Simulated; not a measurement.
## VClO: the effect of functional

VClO:

```xyz
6
Lattice="3.3000 0.0000 0.0000 0.0000 3.7800 0.0000 0.0000 0.0000 7.9100" Properties=species:S:1:pos:R:3 pbc="T T T"
V     1.6500    0.0000    7.0019
V     0.0000    1.8900    0.9081
Cl    0.0000    0.0000    5.3163
Cl    1.6500    1.8900    2.5937
O     0.0000    0.0000    0.3623
O     1.6500    1.8900    7.5477
```

Alike in all runs:

```yaml
Program: an electronic-structure code
Task: band structure
Potentials_or_basis: all-electron LAPW, scalar-relativistic
Basis_error_allowed: 0.002 eV/atom
k_mesh: 8 × 7 × 4
Occupations: fermi-dirac, width 0.05 eV
Spin: collinear spin, ferromagnetic start
Starting_moments: "[2.0, 2.0, 0.0, 0.0, 0.0, 0.0] μB"
```

```csv
functional,cutoff,pressure (GPa),largest force (eV/Å)
PBEsol,379 eV (chosen from the basis error),?,?
LDA,378 eV (chosen from the basis error),-6.7,0.51
r2SCAN,379 eV (chosen from the basis error),1.0,0.12
```

Problem. What does the run with functional PBEsol give?

Solution. Pressure -2.8 GPa; largest force 0.29 eV/Å.

Wall-clock times with 6 atoms in the input: LDA band structure, 88 s; PBEsol band structure, 98 s; r2SCAN band structure, 2.6 min. They ran on 4 threads of Arm Neoverse V2. The times give a sense of scale, and aren't a controlled comparison. The hosts were shared, so the times are rough. The program was a development build.
